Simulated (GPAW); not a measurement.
Runs of GPAW 26.7.0 on SnS2 (Berndtite-2T). It takes space group P-3m1 (No. 164, trigonal). The conventional cell has a = 3.639 Å, b = 3.639 Å, c = 5.868 Å, α = 90.00°, β = 90.00°, γ = 120.00°. Sn (site symmetry -3m) is surrounded by 6 S at 2.56 Å. S (site symmetry 3m) has 3 Sn at 2.56 Å as nearest neighbours. 

```csv
task,level,potentials or basis,spin,cell,k mesh,cutoff (eV),maxiter,band path,band points,spin axis theta (degrees),spin axis phi (degrees),mesh quality,gap on the mesh (eV),pressure (GPa),relaxed volume (Å³/atom),largest force (eV/Å)
band structure,PBEint,"PAW data sets generated in the run's folder for this functional, pw","SOC, no magnetisation",as given,6 × 6 × 3,600,150,"GMKGALHA,LM,KH",80,54.7,45,not flagged,1.39,1.8,-,0.06
band structure,LDA,"JTH PAW 2.0, LDA, pw",off,as given,6 × 6 × 3,600,150,"GMKGALHA,LM,KH",80,-,-,not flagged,(b),(a),-,0.04
single point,PBE0,"GPAW PAW data sets (gpaw-data 1.2.1), pw",off,as given,4 × 4 × 2,450,60,-,-,-,-,coarse,3.12,-,-,0.31
band structure,PBEsol,"PAW data sets generated in the run's folder for this functional, pw","SOC, no magnetisation",as given,6 × 6 × 3,600,150,"GMKGALHA,LM,KH",80,0,0,not flagged,1.34,0.9,-,0.05
relaxation of cell and atoms,RPBE+D3,"the program's PAW data sets (release 1.2.1) made for this functional, pw",off,relaxed,6 × 6 × 3,600,150,-,-,-,-,not flagged,1.41,0.0,23.42,0.02
relaxation of cell and atoms,M06-L,"GPAW PAW data sets (gpaw-data 1.2.1), pw",off,relaxed,6 × 6 × 3,600,150,-,-,-,-,not flagged,1.86,0.0,22.89,0.01
```

Alike in all rows: smearing fermi-dirac 0.05 eV.

Problem. Estimate the missing entries.

Solution. (a) -0.9; (b) 1.25.

Caveats: some runs use coarse meshes; spin-orbit coupling is left out, which moves the levels of the heavy elements (some runs); spin-orbit coupling was added after a scalar SCF, so levels and gaps hold it while energy, forces, pressure and moments don't (some runs); this program's spin-orbit splittings come out too wide for heavy elements (some runs); the PAW data sets were made with another functional, which shifts forces and pressure a little (some runs); this functional lacks dispersion, which binds the layers, so the pressure and a relaxed spacing across them are unreliable (some runs); the real-space grid changes only in steps as the cell moves (some runs); an odd mesh through Γ misses points on the zone boundary, where band edges often lie (some runs).

A k mesh can miss the band edges, and rows without SOC leave out spin-orbit coupling on Sn.

Wall-clock times with 3 atoms in the input: PBEint band structure, 62 s; PBEsol band structure, 63 s; LDA band structure, 73 s; RPBE+D3 cell relaxation, 1.7 min; M06-L cell relaxation, 28 min; PBE0 single point, 30 min. They ran on one thread of AMD EPYC 7B13 (Zen 3). Each time covers all that its run computed. The hosts were shared, so the times are rough.
